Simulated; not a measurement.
# H interstitial in AlAs

All numbers below come from DFT PBE, scalar-relativistic, plane waves, PAW. Settings: 420 eV cutoff, 2×2×2 k-mesh, Gaussian smearing of 0.01 eV, collinear spin in charge 0 alone.

Host crystal, relaxed:

```
Al As
1.0
     0.00000    2.86396    2.86396
     2.86396    0.00000    2.86396
     2.86396    2.86396    0.00000
Al As
1 1
Cartesian
  0.0000 0.0000 0.0000
  4.2959 4.2959 4.2959
```

Supercell of 32 atoms, rows in host cell vectors: 1 1 1; 1 -3 1; 1 1 -3. Atoms relax at the host's cell, keeping the symmetry that the supercell leaves at the site. The cell is small, so energies carry finite-size errors of tenths of an eV. The host's Kohn–Sham gap is 1.50 eV. Atoms are taken from and returned to the elements' standard states. Charged cells are corrected for image charges with the computed static dielectric tensor (mean 11.6) and aligned with the host's potential at far atoms (alignment terms reach 0.14 eV; the program doubts the alignment in some charges, where it is up to 0.07 eV). No band-filling term is added, and the Fermi level counts from the host's valence band top.

Defect: H interstitial set at (0.250, 0.250, 0.250) of the host cell. Before relaxation its nearest neighbours are 4 Al at 2.48 Å, 6 As at 2.86 Å.

| charge | E_f at the valence band top (eV) | over the neutral state (eV) | moment (μB) | largest move (Å) | atoms near the site |
| --- | --- | --- | --- | --- | --- |
| +1 | 2.06 | 0.17 | 0.00 | 0.31 | 4 Al at 2.17 Å |
| 0 | 1.88 | 0.00 | 1.00 | 0.09 | 4 Al at 2.39 Å, 6 As at 2.90 Å |
| -1 | 2.04 | 0.16 | 0.00 | 0.26 | 4 Al at 2.22 Å |

Among the charges computed the stable one is 0 at the valence band top, changing to -1 at 0.16 eV. In charge +1 the extra carrier would gain by moving to a band edge of the host, so it isn't bound in the gap. In charge +1, 0 the cell has partly filled bands: a level of the defect may be part filled, the carrier may sit in the host's bands, or levels may cross between the k points, so transitions that involve it are doubtful. Other sites of the defect weren't tried.

Run times: 7 of the runs behind this needed 1.9 s to 2.4 min of wall time each (median 16 s), on 1 to 4 threads of Intel Xeon Platinum 8259CL (Skylake/Cascade Lake), where recorded. Among them: PBE single point (32 atoms), 11 s on 4 threads; PBE relaxation (3 runs, 33 atoms), 54 s to 2.4 min each on 4 threads. Launch command of the longest: `dft run input.yaml --threads 4 --pin off --max-ram 8192MiB --backend cpu --events-out ev --progress --plain --runs-dir out`. The times give a sense of scale, and aren't a controlled comparison. Some machines were shared, and the program was a development build.
